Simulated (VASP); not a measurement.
**CdCu2SnTe4: single point with PBE**

Crystal: CdCu2SnTe4.

```xyz
8
Lattice="-3.1433 3.1433 6.2642 3.1433 -3.1433 6.2642 3.1433 3.1433 -6.2642" Properties=species:S:1:pos:R:3 pbc="T T T"
Te    1.5607    1.5607    4.4832
Te    1.5826    1.5826   -1.7811
Te    1.5607   -1.5607    8.0453
Te   -1.5607    1.5607    8.0453
Sn    0.0000    0.0000    6.2642
Cd    0.0000    0.0000    0.0000
Cu    3.1433    0.0000    3.1321
Cu    0.0000    3.1433    3.1321
```

The cell comes from a database or a generator and needn't be the stable form of this composition.

| Property | Result |
| --- | --- |
| Program | VASP 6.6.1 |
| Task | single point |
| Functional | PBE |
| Potentials or basis | VASP PAW PBE potentials, release 64 (Te, Sn_d, Cd, Cu) |
| Cutoff | 520 eV |
| k mesh | 6 × 6 × 6 |
| Occupations | gaussian, width 0.015 eV |
| Spin | no spin polarisation |
| Further INCAR settings | ALGO = Fast; EDIFF = 1e-06; NBANDS = 46 |

```json
{"Pressure": "0.5 GPa", "Largest force": "0.022 eV/Å", "Band gap on the k mesh": "none (metal or under the smearing width)"}
```

Forces on the atoms (eV/Å):
```
Te   0.007  0.007 -0.020
Te  -0.007 -0.007 -0.020
Te   0.007 -0.007  0.020
Te  -0.007  0.007  0.020
Sn   0.000  0.000  0.000
Cd   0.000  0.000  0.000
Cu   0.000  0.000  0.000
Cu   0.000  0.000  0.000
```

Stress tensor (GPa, compression positive):
```
0.52 0.00 0.00
0.00 0.52 0.00
0.00 0.00 0.34
```

Levels at points of the mesh, in eV from the Fermi level:
```
           k point  band 32  band 33  band 34  band 35  band 36  band 37  band 38  band 39  band 40  band 41
(0.00, 0.00, 0.00)    -1.85    -1.65    -0.14     0.00     0.07     0.07     1.79     2.36     2.64     2.73
(0.50, 0.00, 0.00)    -1.54    -1.42    -1.31    -0.81    -0.74     1.04     2.39     2.60     2.73     3.52
(0.50, 0.50, 0.00)    -1.33    -1.10    -0.57    -0.49    -0.36    -0.01     1.86     1.94     3.06     3.44
(0.50, 0.50, 0.50)    -1.81    -1.70    -1.33    -0.74    -0.74     0.53     1.66     1.66     1.86     2.21
```

Run time: 16 min on 1 thread of Intel(R) Xeon(R) Platinum 8259CL CPU @ 2.50GHz (Skylake/Cascade Lake), on a shared host, peak memory 0.72 GiB.

Spin-orbit coupling is left out, which matters for the levels of Te.
